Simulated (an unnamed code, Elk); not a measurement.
LaMg by two all-electron programs

```xyz
2
Lattice="3.9650 0.0000 0.0000 0.0000 3.9650 0.0000 0.0000 0.0000 3.9650" Properties=species:S:1:pos:R:3 pbc="T T T"
La    1.9825    1.9825    1.9825
Mg    0.0000    0.0000    0.0000
```

Atom numbers follow the list: La1, Mg2.

The cell is COD entry 9008820, as deposited and not checked against the literature; nothing was relaxed.

No spin–orbit coupling, which matters for the heavy atoms here.

Levels of theory: DFT, PBE, all-electron LAPW, scalar-relativistic (unnamed code); DFT, PBE, all-electron APW+lo, Dirac cores, scalar-relativistic bands (Elk 11.2.3 with local patches).

For LAPW: a Γ-centred 10×10×10 k mesh, Fermi–Dirac smearing of 0.08 eV, basis error target 0.25 meV/atom, no spin polarisation. Elk uses a Γ-centred 7×7×7 k mesh, Fermi–Dirac smearing of 0.0544 eV, R·Kmax = 8 on the mean sphere radius, lmax = 10; local orbitals for empty d or f shells were added to the species files.

Levels are in eV from the Fermi level of each run, named by the unnamed code's filling and matched by band index.

Give the gap or its absence and band levels at some symmetry points as each program finds them.

Gap: none: with an odd electron count and no spin polarisation the bands can't all be full, a metal in this set-up (spin order or a larger cell could open a gap).
```json
{"quantity": "third level below zero at M (0.500, 0.500, 0.000)", "unnamed code": "-16.298", "Elk": "-16.262", "difference": "+0.036"}
{"quantity": "highest filled level at M (0.500, 0.500, 0.000)", "unnamed code": "-0.132", "Elk": "-0.100", "difference": "+0.032"}
{"quantity": "lowest empty level at M (0.500, 0.500, 0.000)", "unnamed code": "0.525", "Elk": "0.573", "difference": "+0.048"}
{"quantity": "third empty level at M (0.500, 0.500, 0.000)", "unnamed code": "1.590", "Elk": "1.637", "difference": "+0.047"}
{"quantity": "third level below zero at X (0.000, 0.500, 0.000)", "unnamed code": "-16.344", "Elk": "-16.307", "difference": "+0.037"}
{"quantity": "highest filled level at X (0.000, 0.500, 0.000)", "unnamed code": "-2.055", "Elk": "-2.003", "difference": "+0.052"}
{"quantity": "lowest empty level at X (0.000, 0.500, 0.000)", "unnamed code": "0.216", "Elk": "0.245", "difference": "+0.029"}
{"quantity": "third empty level at X (0.000, 0.500, 0.000)", "unnamed code": "1.277", "Elk": "1.311", "difference": "+0.034"}
{"quantity": "third level below zero at R (0.500, 0.500, 0.500)", "unnamed code": "-1.529", "Elk": "-1.490", "difference": "+0.039"}
{"quantity": "lowest empty level at R (0.500, 0.500, 0.500)", "unnamed code": "0.255", "Elk": "0.307", "difference": "+0.052"}
```

How closely do the listed levels (all under 8 eV) agree, and where least?

On average within 40 meV; the largest difference is 52 meV, for the lowest empty level at R (0.500, 0.500, 0.500). Mesh, smearing or basis can differ between the runs, so the differences give a measure of numerical error and don't rank the programs.

Wall time with 2 atoms in the input: unnamed code, 16 s on one thread of AMD EPYC 7B13 (Zen 3), shared with other jobs. The unnamed code was a development build.
